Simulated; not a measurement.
Wanted: the native input for a run.

```
Task                                : band structure
Functional                          : PBEsol
Potentials or basis                 : built-in PAW
Cutoff                              : 420 eV (not typed: the program's choice for these potentials)
k mesh                              : 5 × 5 × 5
Occupations                         : fermi-dirac, width 0.05 eV
Spin                                : no spin polarisation
Path                                : [["G", "L", "B1"], ["B", "Z", "G", "X"], ["Q", "F", "P1", "Z"], ["L", "P"]]
Points for each segment of the path : 10
```

Crystal: Al2O3.

```xyz
10
Lattice="2.3988 1.3849 4.4627 -2.3988 1.3849 4.4627 0.0000 -2.7699 4.4627" Properties=species:S:1:pos:R:3 pbc="T T T"
Al    0.0000    0.0000    9.2806
Al    0.0000    0.0000    4.1075
Al    0.0000    0.0000    6.6941
Al    0.0000    0.0000    0.0000
O    -0.6910   -1.2973    5.4640
O    -1.4690   -0.0502    7.9241
O     0.7780   -1.2471    7.9241
O    -0.7780    1.2471    5.4640
O     1.4690    0.0502    5.4640
O     0.6910    1.2973    7.9241
```

Measurements of this composition are mostly on another form, of space group No. 167.

One way to write it, as run:

input.yaml

```yaml
crystal:
  lattice:
    - [2.3988000139, 1.3849478338, 4.4627087]
    - [-2.3988000139, 1.3849478338, 4.4627087]
    - [0.0, -2.7698956675, 4.4627087]
  atoms:
    - { symbol: Al, position: [0.69319815, 0.69319815, 0.69319815] }
    - { symbol: Al, position: [0.30680185, 0.30680185, 0.30680185] }
    - { symbol: Al, position: [0.5, 0.5, 0.5] }
    - { symbol: Al, position: [0.0, 0.0, 0.0] }
    - { symbol: O, position: [0.10797252, 0.39603771, 0.72036147] }
    - { symbol: O, position: [0.27963853, 0.89202748, 0.60396229] }
    - { symbol: O, position: [0.60396229, 0.27963853, 0.89202748] }
    - { symbol: O, position: [0.39603771, 0.72036147, 0.10797252] }
    - { symbol: O, position: [0.72036147, 0.10797252, 0.39603771] }
    - { symbol: O, position: [0.89202748, 0.60396229, 0.27963853] }
hamiltonian:
  xc: pbesol
  pseudopotentials: { kind: paw }
kpoints:
  mp_grid: { grid: [5, 5, 5] }
  band_path:
    path:
      - [[0.0, 0.0, 0.0], [0.5, 0.0, 0.0], [0.5, 0.2308730922, -0.2308730922]]
      - [[0.7691269078, 0.5, 0.2308730922], [0.5, 0.5, 0.5], [0.0, 0.0, 0.0], [0.3654365461, 0.0, -0.3654365461]]
      - [[0.6345634539, 0.3654365461, 0.0], [0.5, 0.5, 0.0], [0.6345634539, 0.6345634539, 0.2308730922], [0.5, 0.5, 0.5]]
      - [[0.5, 0.0, 0.0], [0.7691269078, 0.3654365461, 0.3654365461]]
    npoints: 10
scf:
  occupations: { method: fermi_dirac, width: 0.05 }
  n_extra_bands: 25
output:
  forces: true
  stress: true
  eigenvalues: true
  fatbands: true
```

Potentials or basis: built-in PAW.

Command:

```sh
$ dft run input.yaml --threads 4 --pin off --max-ram 11264MiB --backend cpu --events-out ev --progress --plain --runs-dir out
```

It gave:

- Pressure: 2.8 GPa
- Largest force: 0.151 eV/Å
- Band gap on the k mesh: 5.96 eV, indirect (least direct gap 5.98 eV)
- Band gap along the path: 5.95 eV, indirect (least direct gap 5.98 eV)

Caveat: the pressure holds a Pulay correction of +0.9 GPa for the finite cutoff; the PAW data sets come from PBE, with cores solved anew for the run's functional, which leaves a small shift of forces and pressure.

It took 6.2 s on 4 threads of Arm Neoverse V2, on a shared host, peak memory 0.47 GiB.
